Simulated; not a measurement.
## NbP under changes of volume

One of the cells (16.103 Å³/atom); the others are scaled copies at fixed shape and fractional positions:

```
CELL_PARAMETERS angstrom
-1.67492 1.67492 5.74011
1.67492 -1.67492 5.74011
1.67492 1.67492 -5.74011
ATOMIC_POSITIONS crystal
Nb 0.24988 0.74988 0.50000
Nb 0.49988 0.49988 0.00000
P 0.83275 0.33275 0.50000
P 0.08275 0.08275 0.00000
```

The cell is a database's computed one.

| Quantity | Value |
| --- | --- |
| Program | unnamed code |
| Functional | r2SCAN |
| Potentials or basis | all-electron LAPW, scalar-relativistic |
| Cutoff | 207 eV (chosen from the basis error) |
| Basis error allowed | 0.002 eV/atom |
| k mesh | 11 × 11 × 11 |
| Occupations | fermi-dirac, width 0.05 eV |
| Spin | no spin polarisation |

```csv
volume (Å³/atom),energy over the lowest point (meV/atom),pressure (GPa),largest force (eV/Å)
15.137,28.12,11.7,0.020
15.459,?,?,?
15.781,0.57,2.3,0.004
16.103,0.00,-1.7,0.003
16.425,7.05,-5.3,0.009
16.747,20.94,-8.5,0.015
17.069,41.01,-11.4,0.020
```

Problem. What does the run at 15.459 Å³/atom give?

Solution. Energy over the lowest point 9.64 meV/atom; pressure 6.8 GPa; largest force 0.012 eV/Å.

Worked out: A Birch-Murnaghan fit of order 3 (a polynomial in V^(-2/3)) to the other rows has its minimum at 15.96 Å³/atom with B0 = V·E''(V) = 197 GPa and B' = 4.3 at fixed shape and positions, which overstates the stiffness. It gives 9.63 meV/atom at 15.459 Å³/atom, against the run's 9.64, and -dE/dV = 6.8 GPa, against 6.8.

Energies are extrapolated to zero smearing.

The runs don't all hold the same shells in valence.

Timing: 7 timed runs behind this (r2SCAN single point; inputs of 4 atoms) took 77 to 97 s of wall time each (median 96 s), on 2 threads of Arm Neoverse V1. Launch command: `dft run input.yaml --threads 2 --pin off --max-ram 8192MiB --backend cpu --events-out ev --progress --plain --runs-dir out`. The hosts were shared with other jobs. The program was a development build.
